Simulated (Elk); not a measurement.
Bands of PrBi

```yaml
crystal:
  lattice:
    - [4.01042, 0.00000, 0.00000]
    - [0.00000, 4.01042, 0.00000]
    - [0.00000, 0.00000, 4.01042]
  atoms:
    - { symbol: Pr, position: [0.50000, 0.50000, 0.50000] }
    - { symbol: Bi, position: [0.00000, 0.00000, 0.00000] }
```

Atoms are numbered in the order listed.

Structure from Materials Project entry mp-1011031 (possibly hypothetical), not relaxed further.

Where the f shell is localised, expect the real compound to differ from this run without U.

Runs of this kind can end on a higher state of the open shell or of the magnetic order, so this needn't be the ground state of the method.

Spin–orbit coupling is left out, though it moves levels of the heavy atoms by tenths of an eV or more.

Method: DFT, PBE, all-electron APW+lo, Dirac cores, scalar-relativistic bands (Elk 11.2.3 with local patches).

The runs use a Γ-centred 8×8×8 k mesh, Fermi–Dirac smearing of 0.0816 eV, R·Kmax = 8 on the mean sphere radius, lmax = 10, spin-polarised from start moments Pr1 up, ending with a cell moment of 2.40 μB; no run of a second program bears this one out, and levels, gaps and moments can depend on Elk's basis and start.

Points in fractions of the reciprocal vectors of this cell: Γ (0, 0, 0), X (0, 0.5, 0), M (0.5, 0.5, 0), R (0.5, 0.5, 0.5). The path joins them by straight lines in the order Γ–X–M–Γ–R–X–R–M; legs that retrace an earlier one aren't tabulated. Energies are in eV from the Fermi level.

**Question.** Metal or insulator at this level of theory?

**Answer.** No gap opens: metallic or semimetallic.

**Question.** Tabulate bands 10 to 16 of the spin-down channel, counted from the lowest band of the run, along the path.

**Answer.** 
| k (1/Å) | point | band 10 | band 11 | band 12 | band 13 | band 14 | band 15 | band 16 |
| --- | --- | --- | --- | --- | --- | --- | --- | --- |
| 0.00 | Γ | -11.20 | -0.02 | -0.01 | 0.36 | 0.36 | 0.37 | 1.35 |
| 0.16 |  | -11.11 | -0.77 | 0.03 | 0.28 | 0.28 | 0.64 | 1.38 |
| 0.31 |  | -10.88 | -1.98 | 0.07 | 0.07 | 0.16 | 1.12 | 1.36 |
| 0.47 |  | -10.57 | -3.07 | -0.19 | -0.19 | 0.34 | 1.31 | 1.41 |
| 0.63 |  | -10.28 | -3.85 | -0.39 | -0.39 | 0.53 | 1.23 | 1.44 |
| 0.78 | X | -10.17 | -4.13 | -0.46 | -0.46 | 0.62 | 1.19 | 1.45 |
| 0.94 |  | -10.17 | -4.00 | -0.71 | -0.37 | 0.70 | 1.27 | 1.44 |
| 1.10 |  | -10.17 | -3.62 | -1.23 | -0.12 | 0.88 | 1.36 | 1.45 |
| 1.25 |  | -10.17 | -3.07 | -1.73 | 0.26 | 0.82 | 1.41 | 1.49 |
| 1.41 |  | -10.17 | -2.49 | -2.08 | 0.42 | 0.66 | 1.47 | 1.52 |
| 1.57 | M | -10.17 | -2.21 | -2.21 | 0.15 | 0.85 | 1.48 | 1.54 |
| 1.75 |  | -10.18 | -2.48 | -2.13 | 0.49 | 0.61 | 1.47 | 1.52 |
| 1.94 |  | -10.24 | -2.76 | -1.91 | 0.23 | 0.94 | 1.38 | 1.48 |
| 2.12 |  | -10.46 | -2.54 | -1.56 | 0.04 | 0.97 | 1.28 | 1.44 |
| 2.31 |  | -10.79 | -1.76 | -1.09 | 0.08 | 0.60 | 1.29 | 1.40 |
| 2.49 |  | -11.08 | -0.62 | -0.52 | 0.26 | 0.30 | 0.87 | 1.37 |
| 2.67 | Γ | -11.20 | -0.02 | -0.01 | 0.36 | 0.36 | 0.37 | 1.35 |
| 2.87 |  | -11.07 | -0.44 | -0.43 | -0.42 | 0.75 | 0.77 | 1.36 |
| 3.06 |  | -10.76 | -1.38 | -0.99 | -0.98 | 1.12 | 1.16 | 1.39 |
| 3.26 |  | -10.41 | -1.76 | -1.60 | -1.59 | 1.31 | 1.39 | 1.46 |
| 3.45 |  | -10.11 | -2.24 | -2.23 | -1.72 | 1.46 | 1.49 | 1.52 |
| 3.64 |  | -9.85 | -2.81 | -2.81 | -2.10 | 1.50 | 1.52 | 1.55 |
| 3.84 |  | -9.59 | -3.20 | -3.19 | -2.93 | 1.50 | 1.55 | 1.56 |
| 4.03 | R | -9.47 | -3.33 | -3.33 | -3.33 | 1.49 | 1.55 | 1.56 |
| 4.22 |  | -9.58 | -3.22 | -3.21 | -2.96 | 1.52 | 1.53 | 1.56 |
| 4.40 |  | -9.82 | -3.00 | -2.84 | -1.98 | 1.48 | 1.51 | 1.54 |
| 4.59 |  | -10.02 | -3.05 | -2.26 | -0.81 | 1.31 | 1.45 | 1.52 |
| 4.77 |  | -10.13 | -3.48 | -1.53 | -0.21 | 1.10 | 1.36 | 1.44 |
| 4.95 |  | -10.16 | -3.95 | -0.81 | -0.34 | 0.75 | 1.29 | 1.43 |
| 5.14 | X | -10.17 | -4.13 | -0.46 | -0.46 | 0.62 | 1.19 | 1.45 |
| 6.25 | R | -9.47 | -3.33 | -3.33 | -3.33 | 1.49 | 1.55 | 1.56 |
| 6.44 |  | -9.60 | -3.20 | -3.19 | -2.91 | 1.50 | 1.54 | 1.56 |
| 6.64 |  | -9.86 | -2.84 | -2.83 | -1.77 | 1.33 | 1.49 | 1.54 |
| 6.83 |  | -10.09 | -2.41 | -2.41 | -0.22 | 0.49 | 1.49 | 1.55 |
| 7.03 | M | -10.17 | -2.21 | -2.21 | 0.15 | 0.85 | 1.48 | 1.54 |

Timing: the Elk run behind this (2 atoms in its input) took 4.5 min of wall time on one thread (processor not recorded).
